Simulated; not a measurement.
Crystal: EuTiO3.

```
Eu Ti O
1.0
     3.90500    0.00000    0.00000
     0.00000    3.90500    0.00000
     0.00000    0.00000    3.90500
Eu Ti O
1 1 3
Direct
  0.00000 0.00000 0.00000
  0.50000 0.50000 0.50000
  0.50000 0.00000 0.50000
  0.00000 0.50000 0.50000
  0.50000 0.50000 0.00000
```

Base run:

| Quantity | Value |
| --- | --- |
| Program | unnamed code |
| Functional | PBEsol |
| Potentials or basis | all-electron LAPW, scalar-relativistic |
| Cutoff | 377 eV (chosen from the basis error) |
| Basis error allowed | 0.002 eV/atom |
| k mesh | 7 × 7 × 7 |
| Occupations | fermi-dirac, width 0.05 eV |
| Spin | collinear spin, ferromagnetic start |
| Starting moments | [7.0, 1.0, 0.0, 0.0, 0.0] μB |

Its results: pressure -3.9 GPa; net moment 6.86 μB per cell; site moments Eu +6.63; Ti +0.08; O -0.02 μB.

Problem. The run is repeated on the same cell with these changes: functional from PBEsol to r2SCAN. What comes out?

Solution. Pressure -0.9 GPa; net moment 6.92 μB per cell; site moments Eu +6.70; Ti +0.10; O -0.02 μB.

Caveats: an open f shell can end in a state above the lowest; a cell with one magnetic atom can't hold antiferromagnetic order, which such compounds often take.

Wall time of the runs with 5 atoms in the input: PBEsol band structure, 1.7 min; r2SCAN band structure, 2.7 min. They ran on 4 threads of Intel Xeon at 2.5 GHz (Skylake/Cascade Lake). The times give a sense of scale, and aren't a controlled comparison. The hosts were shared with other jobs. The program was a development build.
